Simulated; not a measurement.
# MnGa4: magnetic order and moments

An exercise on one series of results from a longer session: the logs are not shown, and one member is left open.

Program: an electronic-structure code. Level of theory: DFT r2SCAN, scalar-relativistic, plane waves, PAW. These are calculated values, not measurements.

1 further run of the same task is left out (set aside as unsound or not needed). Runs told in other sessions of the task aren't counted.

### The structure to begin with

It takes space group Im-3m (No. 229, cubic). Conventional cell: a = 5.544 Å, b = 5.544 Å, c = 5.544 Å, α = 90.00°, β = 90.00°, γ = 90.00°. Mn (site symmetry m-3m) is surrounded by 8 Ga at 2.40 Å. Ga (site symmetry -3m) has 2 Mn at 2.40 Å in its first shell of neighbours.

As a file:

```
Mn Ga
1.0
    -2.77186    2.77186    2.77186
     2.77186   -2.77186    2.77186
     2.77186    2.77186   -2.77186
Mn Ga
1 4
Direct
  0.00000 0.00000 0.00000
  0.00000 0.00000 0.50000
  0.00000 0.50000 0.00000
  0.50000 0.00000 0.00000
  0.50000 0.50000 0.50000
```

The structure comes from the Materials Project (structure only); it is used as listed.

### The base run, which the others are set against

The input, input.yaml:

```yaml
crystal:
  lattice:
    - [-2.77186439, 2.77186439, 2.77186439]
    - [2.77186439, -2.77186439, 2.77186439]
    - [2.77186439, 2.77186439, -2.77186439]
  atoms:
    - { symbol: Mn, position: [0.0, 0.0, 0.0], spin: 1.24 }
    - { symbol: Ga, position: [0.0, 0.0, 0.5] }
    - { symbol: Ga, position: [0.0, 0.5, 0.0] }
    - { symbol: Ga, position: [0.5, 0.0, 0.0] }
    - { symbol: Ga, position: [0.5, 0.5, 0.5] }
basis:
  ecutwfc: 500
kpoints:
  mp_grid: { grid: [10, 10, 10] }
hamiltonian:
  xc: r2scan
scf:
  occupations: { method: gaussian, width: 0.1 }
output:
  forces: true
  stress: true
  eigenvalues: true
  populations: true
magnetization:
  spin_polarized: true
```

Its results, from an earlier run: -3813.1259 eV/atom at zero smearing, pressure 0.18 GPa, largest force 0.000 eV/Å, no gap on the mesh, site moments Mn +1.14 μB, in 20 SCF cycles and 3 min.

The first run:

The input, input.yaml:

```yaml
crystal:
  lattice:
    - [-2.77186439, 2.77186439, 2.77186439]
    - [2.77186439, -2.77186439, 2.77186439]
    - [2.77186439, 2.77186439, -2.77186439]
  atoms:
    - { symbol: Mn, position: [0.0, 0.0, 0.0] }
    - { symbol: Ga, position: [0.0, 0.0, 0.5] }
    - { symbol: Ga, position: [0.0, 0.5, 0.0] }
    - { symbol: Ga, position: [0.5, 0.0, 0.0] }
    - { symbol: Ga, position: [0.5, 0.5, 0.5] }
basis:
  ecutwfc: 500
kpoints:
  mp_grid: { grid: [10, 10, 10] }
hamiltonian:
  xc: r2scan
scf:
  occupations: { method: gaussian, width: 0.1 }
  lower_state_search: "off"
output:
  forces: true
  stress: true
  eigenvalues: true
```

Started as:

```console
> dft run input.yaml --threads 1 --pin off --max-ram 2560MiB --backend cpu --events-out ev --progress --plain --runs-dir out
```

Steps of the session up to this table: Magnetic start: no spin polarisation; Magnetic start: ferromagnetic; Start: large parallel starting moments; Magnetic start: antiferromagnetic, doubled cell, propagation vector (0, 0, 1/2); Magnetic start: small parallel starting moments.

One table of the session follows, with a row left open; its other results are not shown here.

It belongs to the step «Which state is lowest». 

| start | energy above the lowest (meV/atom) |
| --- | --- |
| ferromagnetic | 0.00 |
| large parallel starting moments | 0.00 |
| small parallel starting moments | 0.00 |
| antiferromagnetic, doubled cell, propagation vector (0, 0, 1/2) | ? |
| no spin | 28.8 |

Q: Estimate the row for antiferromagnetic, doubled cell, propagation vector (0, 0, 1/2) from the others.

As computed: energy above the lowest (meV/atom): 0.84. In the column «energy above the lowest (meV/atom)» it lies between small parallel starting moments (0.00) and no spin (28.8).

Caveats from the session: Other magnetic orders or occupations could lie lower; they were not searched in full. Warnings in the runs' records: stability check not made.

Run times: 6 of the runs behind this (r2SCAN single point; inputs of 5 to 10 atoms) needed 41 s to 9.7 min of wall time each (median 2.4 min), on one thread of Intel Xeon at 2.5 GHz (Skylake/Cascade Lake). The hosts were shared, so the times are rough. The program was a development build.
